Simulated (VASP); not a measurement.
# V2O5 (Pmmn) in VASP: a series of runs

Runs on V2O5. Level: PBE+D3(BJ). Tasks: relaxation of cell and atoms.

All numbers are computed with VASP 6.6.1; they aren't measurements. Logs are shortened: lines on timing, memory, paths and dates and some standing lists are left out, and cuts for length are marked.

## (1) The crystal as given

Symmetry: Pmmn, No. 59, orthorhombic system. The conventional cell has a = 3.564 Å, b = 11.512 Å, c = 4.368 Å, α = 90.00°, β = 90.00°, γ = 90.00°. Around V (site symmetry m) lie 2 O at 1.58 to 1.78 Å. Around O (site symmetry m) lie 1 V at 1.58 Å. O (site symmetry m) is surrounded by 3 V at 1.88 to 2.02 Å. O (site symmetry mm2) has 2 V at 1.78 Å as nearest neighbours.

## (2) Relaxation of cell and atoms, PBE+D3(BJ)

INCAR reads:

```
SYSTEM = V2O5
PREC = Accurate
ENCUT = 600
EDIFF = 1E-6
ISMEAR = 0
SIGMA = 0.03
LREAL = .FALSE.
LASPH = .TRUE.
NELM = 80
ALGO = Normal
ISIF = 3
LWAVE = .FALSE.
LCHARG = .FALSE.
GGA = PE
IVDW = 12
IBRION = 2
NSW = 90
EDIFFG = -0.01
KPAR = 4
```

KPOINTS reads:

```
regular mesh
0
G
  8 4 6
  0 0 0
```

POSCAR reads:

```
V2O5
1.0
    3.5640000000      0.0000000000      0.0000000000
    0.0000000000     11.5120000000      0.0000000000
    0.0000000000      0.0000000000      4.3680000000
V O
4 10
Direct
    0.0000000000      0.8511800000      0.1083000000
    0.0000000000      0.1488200000      0.1083000000
    0.5000000000      0.3511800000      0.8917000000
    0.5000000000      0.6488200000      0.8917000000
    0.0000000000      0.8543000000      0.4690000000
    0.0000000000      0.1457000000      0.4690000000
    0.5000000000      0.3543000000      0.5310000000
    0.5000000000      0.6457000000      0.5310000000
    0.0000000000      0.6811000000      0.9970000000
    0.0000000000      0.3189000000      0.9970000000
    0.5000000000      0.1811000000      0.0030000000
    0.5000000000      0.8189000000      0.0030000000
    0.0000000000      0.0000000000      0.9990000000
    0.5000000000      0.5000000000      0.0010000000
```

Potentials or basis: VASP PAW PBE potentials, release 64 (V_sv, O).

Run with:

```bash
$ cat potpaw_PBE.64/V_sv/POTCAR potpaw_PBE.64/O/POTCAR > POTCAR
$ mpirun -np 4 vasp_std > vasp.out
```

OUTCAR:

```text
SYSTEM = V2O5
   PREC = Accurate
   ENCUT = 600
   EDIFF = 1E-6
   ISMEAR = 0
   LREAL = .FALSE.
   LASPH = .TRUE.
   NELM = 80
   ISIF = 3
   GGA = PE
   IVDW = 12
   IBRION = 2
   NSW = 90
   EDIFFG = -0.01
 IVDW          = 12

 ion  position               nearest neighbor table
   1  0.000  0.851  0.108-   5 1.58  13 1.78  12 1.88  12 1.88   9 2.02
   2  0.000  0.149  0.108-   6 1.58  13 1.78  11 1.88  11 1.88  10 2.02
   3  0.500  0.351  0.892-   7 1.58  14 1.78  10 1.88  10 1.88  11 2.02
   4  0.500  0.649  0.892-   8 1.58  14 1.78   9 1.88   9 1.88  12 2.02
   5  0.000  0.854  0.469-   1 1.58
   6  0.000  0.146  0.469-   2 1.58
   7  0.500  0.354  0.531-   3 1.58
   8  0.500  0.646  0.531-   4 1.58
   9  0.000  0.681  0.997-   4 1.88   4 1.88   1 2.02
  10  0.000  0.319  0.997-   3 1.88   3 1.88   2 2.02
  11  0.500  0.181  0.003-   2 1.88   2 1.88   3 2.02
  12  0.500  0.819  0.003-   1 1.88   1 1.88   4 2.02
  13  0.000  0.000  0.999-   1 1.78   2 1.78
  14  0.500  0.500  0.001-   3 1.78   4 1.78

  LATTYP: Found a simple orthorhombic cell.
 ALAT       =     3.5640000000
 B/A-ratio  =     1.2255892256
 C/A-ratio  =     3.2300785634

  Lattice vectors:

 A1 = (  -3.5640000000,   0.0000000000,   0.0000000000)
 A2 = (   0.0000000000,   0.0000000000,   4.3680000000)
 A3 = (   0.0000000000,  11.5120000000,   0.0000000000)

Analysis of symmetry for initial positions (statically):
=====================================================================
 Subroutine PRICEL returns:
 Original cell was already a primitive cell.

 Routine SETGRP: Setting up the symmetry group for a
 simple orthorhombic supercell.

 Subroutine GETGRP returns: Found  8 space group operations
 (whereof  4 operations were pure point group operations)
 out of a pool of  8 trial point group operations.

The static configuration has the point symmetry C_2v.
 The point group associated with its full space group is D_2h.

Analysis of symmetry for dynamics (positions and initial velocities):
=====================================================================
 Subroutine PRICEL returns:
 Original cell was already a primitive cell.

 Routine SETGRP: Setting up the symmetry group for a
 simple orthorhombic supercell.

 Subroutine GETGRP returns: Found  8 space group operations
 (whereof  4 operations were pure point group operations)
 out of a pool of  8 trial point group operations.

The dynamic configuration has the point symmetry C_2v.
 The point group associated with its full space group is D_2h.

 Subroutine INISYM returns: Found  8 space group operations
 (whereof  4 operations are pure point group operations),
 and found     1 'primitive' translations

----------------------------------------------------------------------------------------

                                     Primitive cell

  volume of cell :     179.2137

  direct lattice vectors                    reciprocal lattice vectors
     3.564000000  0.000000000  0.000000000     0.280583614  0.000000000  0.000000000
     0.000000000 11.512000000  0.000000000     0.000000000  0.086865879  0.000000000
     0.000000000  0.000000000  4.368000000     0.000000000  0.000000000  0.228937729

  length of vectors
     3.564000000 11.512000000  4.368000000     0.280583614  0.086865879  0.228937729

  position of ions in fractional coordinates (direct lattice)
     0.000000000  0.851180000  0.108300000
     0.000000000  0.148820000  0.108300000
     0.500000000  0.351180000  0.891700000
     0.500000000  0.648820000  0.891700000
     0.000000000  0.854300000  0.469000000
     0.000000000  0.145700000  0.469000000
     0.500000000  0.354300000  0.531000000
     0.500000000  0.645700000  0.531000000
     0.000000000  0.681100000  0.997000000
     0.000000000  0.318900000  0.997000000
     0.500000000  0.181100000  0.003000000
     0.500000000  0.818900000  0.003000000
     0.000000000  0.000000000  0.999000000
     0.500000000  0.500000000  0.001000000

  ion indices of the primitive-cell ions
   primitive index   ion index
                 1           1
                 2           2
                 3           3
                 4           4
                 5           5
                 6           6
                 7           7
                 8           8
                 9           9
                10          10
                11          11
                12          12
                13          13
                14          14

----------------------------------------------------------------------------------------

 KPOINTS: regular mesh

Automatic generation of k-mesh.
 Grid dimensions read from file:
 generate k-points for:    8    4    6

 Generating k-lattice:

  Cartesian coordinates                     Fractional coordinates (reciprocal lattice)
     0.035072952  0.000000000  0.000000000     0.125000000  0.000000000  0.000000000
     0.000000000  0.021716470  0.000000000     0.000000000  0.250000000  0.000000000
     0.000000000  0.000000000  0.038156288     0.000000000  0.000000000  0.166666667

  Length of vectors
     0.035072952  0.021716470  0.038156288

  Shift w.r.t. Gamma in fractional coordinates (k-lattice)
     0.000000000  0.000000000  0.000000000

 Subroutine IBZKPT returns following result:
 ===========================================

 Found     60 irreducible k-points:

 Following reciprocal coordinates:
            Coordinates               Weight
  0.000000  0.000000  0.000000      1.000000
  0.125000  0.000000  0.000000      2.000000
  0.250000  0.000000  0.000000      2.000000
  0.375000  0.000000  0.000000      2.000000
  0.500000  0.000000  0.000000      1.000000
  0.000000  0.250000  0.000000      2.000000
[... 16 lines left out ...]
  0.250000  0.250000  0.166667      8.000000
  0.375000  0.250000  0.166667      8.000000
 [... further k-points ...]
   k-points           NKPTS =     60   k-points in BZ     NKDIM =     60   number of bands    NBANDS=     67
   number of dos      NEDOS =    301   number of ions     NIONS =     14
   total plane-waves  NPLWV =  96768
   dimension x,y,z NGX =    28 NGY =   96 NGZ =   36
   dimension x,y,z NGXF=    56 NGYF=  192 NGZF=   72
   ions per type =               4  10
   NGX,Y,Z   is equivalent  to a cutoff of  13.06, 13.86, 13.70 a.u.
   NGXF,Y,Z  is equivalent  to a cutoff of  26.12, 27.73, 27.40 a.u.
 SYSTEM =  V2O5
   PREC   = accura    normal or accurate (medium, high low for compatibility)
   ISTART =      0    job   : 0-new  1-cont  2-samecut
   ICHARG =      2    charge: 1-file 2-atom 10-const
   ISPIN  =      1    spin polarized calculation?
   LNONCOLLINEAR =      F non collinear calculations
   LSORBIT =      F    spin-orbit coupling
   LASPH  =      T    aspherical Exc in radial PAW
   ENCUT  =  600.0 eV  44.10 Ry    6.64 a.u.   7.12 22.99  8.72*2*pi/ulx,y,z
   NELM   =     80;   NELMIN=  2; NELMDL= -5     # of ELM steps
   EDIFF  = 0.1E-05   stopping-criterion for ELM
   LREAL  =      F    real-space projection
   EDIFFG = -.1E-01   stopping-criterion for IOM
   NSW    =     90    number of steps for IOM
   IBRION =      2    ionic relax: 0-MD 1-quasi-New 2-CG
   NFREE  =      1    steps in history (QN), initial steepest desc. (CG)
   ISIF   =      3    stress and relaxation
   ISYM   =      2    0-nonsym 1-usesym 2-fastsym
   POTIM  = 0.5000    time-step for ionic-motion
   TEBEG  =    0.0;   TEEND  =   0.0 temperature during run
   PSTRESS=    0.0 pullay stress
   NELECT =     112.0000    total number of electrons
   NUPDOWN=      -1.0000    fix difference up-down
   EMIN   =  10.00;   EMAX   =-10.00  energy-range for DOS
   EFERMI =   0.00;   METHOD = LEGACY
   ISMEAR =     0;   SIGMA  =   0.03  broadening in eV -4-tet -1-fermi 0-gaus
   EFERMI_NEDOS =   21; number of points for ismear=-14 and -15
   IALGO  =     38    algorithm
   IMIX   =      4    mixing-type and parameters
     AMIX     =   0.40;   BMIX     =  1.00
     AMIX_MAG =   1.60;   BMIX_MAG =  1.00
  volume/ion in A,a.u.               =      12.80        86.39
  Fermi-wavevector in a.u.,A,eV,Ry     =   1.399664  2.644982 26.654621  1.959059
  Thomas-Fermi vector in A             =   2.522701
   LORBIT       =      0    0 simple, 1 ext, 2 COOP (PROOUT), +10 PAW based schemes
   GGA     = PE    functional components
   LHFCALC =     F    Hartree Fock is set to
   AEXX    =    0.0000 exact exchange contribution
   IVDW    =    12    specifies the selected vdW correction
   LEPSILON=     F    determine dielectric tensor
   LRPA    =     F    only Hartree local field effects (RPA)
 conjugate gradient relaxation of ions
 non-spin polarized calculation
 Gauss-broadening in eV      SIGMA  =   0.03
  energy-cutoff  :      600.00
  volume of cell :      179.21
 maximum number of plane-waves:      6024
   NGX = 15   NGY = 45   NGZ = 17

--------------------------------------- Ionic step        1  -------------------------------------------

 number of electron     112.0000015 magnetization

 Free energy of the ion-electron system (eV)
  ---------------------------------------------------
  ext. energy  EPLUGINS =         0.00000000
  ---------------------------------------------------
  free energy    TOTEN  =      -117.44240498 eV

  energy without entropy =     -117.44240498  energy(sigma->0) =     -117.44240498

------------------------ aborting loop because EDIFF is reached ----------------------------------------

 Edisp (eV)   -2.27501

 E8    (eV) :    -0.8447
[... 141 lines left out ...]
  FREE ENERGIE OF THE ION-ELECTRON SYSTEM (eV)
  ---------------------------------------------------
  free  energy   TOTEN  =      -119.7501409575 eV

  energy  without entropy=     -119.7501409575  energy(sigma->0) =     -119.75014096

[... ionic steps 4 to 33 ...]

--------------------------------------- Ionic step       34  -------------------------------------------

 number of electron     111.9999985 magnetization

------------------------ aborting loop because EDIFF is reached ----------------------------------------
[... 99 lines left out ...]
--------------------------------------- Ionic step       36  -------------------------------------------

 number of electron     111.9999979 magnetization

 Free energy of the ion-electron system (eV)
  ---------------------------------------------------
  ext. energy  EPLUGINS =         0.00000000
  ---------------------------------------------------
  free energy    TOTEN  =      -117.48945380 eV

  energy without entropy =     -117.48945380  energy(sigma->0) =     -117.48945380

 E-fermi :   1.1823     XC(G=0):  -9.7719

 val. band max:        0.9395843159   @ k =   0.5000   0.0000   0.5000
 cond. band min:       2.6608639244   @ k =   0.0000   0.0000   0.0000
 fundamental gap:      1.7212796085
 Fermi energy:         1.1822771803

 k-point     1 :       0.0000    0.0000    0.0000
  band No.  band energies     occupation
      1     -63.1554      2.00000
      2     -63.1536      2.00000
      3     -63.1445      2.00000
      4     -63.1426      2.00000
      5     -37.1524      2.00000
      6     -37.1497      2.00000
[... 1669 lines left out ...]
     66       4.8236      0.00000
     67       4.9299      0.00000

 [... further k-points ...]

------------------------ aborting loop because EDIFF is reached ----------------------------------------

 Edisp (eV)   -2.27981

 E8    (eV) :    -0.8471
[... 37 lines left out ...]
  FREE ENERGIE OF THE ION-ELECTRON SYSTEM (eV)
  ---------------------------------------------------
  free  energy   TOTEN  =      -119.7692606989 eV

  energy  without entropy=     -119.7692606989  energy(sigma->0) =     -119.76926070

 reached required accuracy - stopping structural energy minimisation
```

Wall time 46 min (4 MPI ranks of Intel Xeon 6975P-C (Granite Rapids), shared host); peak memory 0.75 GiB.

What came out:

* Free energy: -119.7693 eV
* Relaxed volume: 12.78 Å³/atom
* Relaxed cell: a = 3.550 Å, b = 11.648 Å, c = 4.326 Å, α = 90.00°, β = 90.00°, γ = 90.00°
* Space group after relaxing (to 0.05 Å): Pmmn (No. 59)
* Energy gained by relaxing: 3.7 meV/atom
* Ionic steps: 36
* Pressure after relaxing: 0.0 GPa
* Largest force after relaxing: 0.010 eV/Å
* Band gap on the k mesh: 1.72 eV, indirect (least direct gap 2.01 eV)
* Dispersion energy per atom: -0.163 eV

Forces on the atoms (eV/Å):
```
V    0.000 -0.006  0.003
V    0.000  0.006  0.003
V    0.000 -0.006 -0.003
V    0.000  0.006 -0.003
O    0.000 -0.009 -0.002
O    0.000  0.009 -0.002
O    0.000 -0.009  0.002
O    0.000  0.009  0.002
O    0.000  0.001 -0.005
O    0.000 -0.001 -0.005
O    0.000  0.001  0.005
O    0.000 -0.001  0.005
O    0.000  0.000  0.006
O    0.000  0.000 -0.006
```

The path:
```csv
step,energy change (eV),largest force (eV/Å),pressure (GPa),volume (Å³)
1,0.0000,0.9461,2.96,179.21
2,0.7367,3.5910,-8.43,185.41
3,-0.0327,0.3025,0.63,180.20
4,-0.0329,0.2492,0.77,180.13
5,-0.0394,0.0887,-0.86,181.86
6,-0.0411,0.0892,-0.36,181.33
7,-0.0439,0.1208,-0.04,180.99
8,-0.0446,0.1876,0.26,180.69
9,-0.0456,0.1323,0.22,180.63
10,-0.0464,0.1089,0.09,180.50
11,-0.0469,0.0797,0.06,180.50
12,-0.0478,0.0693,-0.02,180.50
13,-0.0479,0.0781,-0.05,180.50
14,-0.0483,0.0702,-0.05,180.48
15,-0.0493,0.0565,-0.03,180.41
16,-0.0491,0.1276,-0.03,180.27
17,-0.0496,0.0829,-0.05,180.35
18,-0.0499,0.0350,-0.13,180.30
19,-0.0499,0.0368,-0.10,180.29
20,-0.0499,0.0365,-0.14,180.30
21,-0.0501,0.0321,-0.11,180.23
22,-0.0503,0.0229,0.00,180.04
23,-0.0502,0.0547,0.24,179.65
24,-0.0504,0.0339,0.09,179.90
25,-0.0505,0.0275,0.08,179.86
26,-0.0508,0.0337,0.03,179.75
27,-0.0507,0.0830,-0.07,179.52
28,-0.0509,0.0543,-0.03,179.64
29,-0.0510,0.0294,0.01,179.60
30,-0.0510,0.0409,0.04,179.54
31,-0.0511,0.0360,0.01,179.52
32,-0.0513,0.0296,-0.08,179.46
33,-0.0514,0.0271,-0.29,179.33
34,-0.0514,0.0276,-0.22,179.38
35,-0.0516,0.0205,-0.16,179.24
36,-0.0519,0.0095,-0.02,178.86
```

Final structure:
```yaml
crystal:
  lattice:
    - [3.54973, 0.00000, 0.00000]
    - [0.00000, 11.64810, 0.00000]
    - [0.00000, 0.00000, 4.32582]
  atoms:
    - { symbol: V, position: [0.00000, 0.85233, 0.11077] }
    - { symbol: V, position: [0.00000, 0.14767, 0.11077] }
    - { symbol: V, position: [0.50000, 0.35233, 0.88923] }
    - { symbol: V, position: [0.50000, 0.64767, 0.88923] }
    - { symbol: O, position: [0.00000, 0.85524, 0.47931] }
    - { symbol: O, position: [0.00000, 0.14476, 0.47931] }
    - { symbol: O, position: [0.50000, 0.35524, 0.52069] }
    - { symbol: O, position: [0.50000, 0.64476, 0.52069] }
    - { symbol: O, position: [0.00000, 0.68128, 0.99718] }
    - { symbol: O, position: [0.00000, 0.31872, 0.99718] }
    - { symbol: O, position: [0.50000, 0.18128, 0.00282] }
    - { symbol: O, position: [0.50000, 0.81872, 0.00282] }
    - { symbol: O, position: [0.00000, 0.00000, 0.00345] }
    - { symbol: O, position: [0.50000, 0.50000, 0.99655] }
```

A k mesh can miss the band edges. Expect the measured gap to be larger: semilocal functionals such as PBE lack the derivative discontinuity.

(Part 1 of 2 ends here.)
